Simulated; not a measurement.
Lu on a Y site in YN

All numbers are calculated (PBE, no spin polarisation, no spin-orbit coupling; PAW set soft_2, 420 eV, k-mesh 3×3×3), not measured.

The relaxed host crystal (Kohn–Sham gap 0.21 eV on this mesh):

```cif
data_structure
_symmetry_space_group_name_H-M 'P 1'
_symmetry_Int_Tables_number 1
_cell_length_a 3.4689
_cell_length_b 3.4689
_cell_length_c 3.4689
_cell_angle_alpha 60.000
_cell_angle_beta 60.000
_cell_angle_gamma 60.000
_cell_volume 29.52
loop_
_atom_site_label
_atom_site_type_symbol
_atom_site_fract_x
_atom_site_fract_y
_atom_site_fract_z
_atom_site_occupancy
Y1 Y 0.00000 0.00000 0.00000 1
N1 N 0.50000 0.50000 0.50000 1
```

Supercell of 32 atoms, rows of the matrix [[-1,3,-1],[3,-1,-1],[-1,-1,-1]] times the cell vectors; Lu on a Y site at (0.000, 0.000, 0.000) in fractions of the cell above. Atoms are relaxed at the host's cell, from a start shaken by 0.03 Å near the defect.

Distances from the Lu atom (Å), by shell of the perfect crystal:

| shell | perfect crystal | relaxed, charge 0 |
| --- | --- | --- |
| 6 N | 2.45 | 2.43 |

```
charge  gap of the cell on the mesh (eV)
     0                              0.20
```

Formation energy of the neutral defect: -0.05 eV, taking atoms from and to the elements' standard states (no corrections for gases), so it belongs to those chemical potentials alone.

A negative value doesn't mean that the atoms enter by themselves: with the elements as reservoirs, compounds of them would form first.

Caveats: small supercell, so energies and levels can be off by tenths of an eV; one random start near the defect, so other minima are possible.

Lutetium replaces yttrium with little disturbance: the six nearest Lu–N distances shrink only from 2.45 to 2.43 Å, and the gap hardly changes. Both metals are trivalent and give up their outer s and d electrons to nitrogen, so the exchange is isovalent and calls for no compensating carrier. The slight contraction follows from the smaller Lu ion, a result of the lanthanide contraction; the surrounding YN lattice probably keeps the bonds from shortening fully to their length in LuN. The formation energy near zero suggests that Lu gains about as much as Y from bonding to nitrogen, with little strain cost, as expected for such similar cations.

The host gap of 0.21 eV is well below that known for YN, mainly because a semilocal functional places the empty Y d states too low relative to the filled N p states. The nearly unchanged gap therefore fits an electrically inactive substituent, but doesn't rule out Lu-derived states that would emerge within a wider, more realistic gap.

Wall time of the runs, where recorded: PBE cell relaxation (2 atoms), 1.3 s; PBE single point (32 atoms), 2.3 s; PBE relaxation (32 atoms), 1.7 min. They ran on 8 threads of Arm Neoverse V1. Launch command: `dft run input.yaml --threads 8 --pin off --max-ram 14336MiB --backend cpu --events-out ev --progress --plain --runs-dir out`. Each time covers all that its run computed. The machines were shared with other jobs. The program was a development build.
